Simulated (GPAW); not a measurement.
Nb2AlC:

```
Nb Al C
1.0
     3.12257    0.00000    0.00000
    -1.56128    2.70422    0.00000
     0.00000    0.00000   13.93807
Nb Al C
4 2 2
Direct
  0.33333 0.66667 0.41025
  0.66667 0.33333 0.91025
  0.66667 0.33333 0.58975
  0.33333 0.66667 0.08975
  0.66667 0.33333 0.25000
  0.33333 0.66667 0.75000
  0.00000 0.00000 0.50000
  0.00000 0.00000 0.00000
```

The cell is a database's computed one.

Base run:

```yaml
Program: GPAW 26.7.0
Functional: LDA
Potentials_or_basis: the program's PAW data sets (release 1.2.1) made for this functional
Cutoff: 600 eV
Basis: pw
k_mesh: 8 × 8 × 2
Occupations: fermi-dirac, width 0.05 eV
Spin: no spin polarisation
```

Its results: band gap on the k mesh none (metal or under the smearing width); pressure -10.6 GPa; largest force 0.947 eV/Å.

Problem. The run is repeated on the same cell with these changes: functional from LDA to PBEsol; potentials or basis from the program's PAW data sets (release 1.2.1) made for this functional to PAW data sets generated in the run's folder for this functional. What comes out?

Solution. Band gap on the k mesh none (metal or under the smearing width); pressure -6.6 GPa; largest force 0.763 eV/Å.

Caveats: the cutoff is short for stress and forces, so pressures can be off by a GPa or more.

Wall-clock times with 8 atoms in the input: LDA single point, 44 s; PBEsol single point, 47 s. They ran on one thread of AMD EPYC 9R45 (Zen 5). This isn't a like-for-like benchmark. The hosts were shared with other jobs.
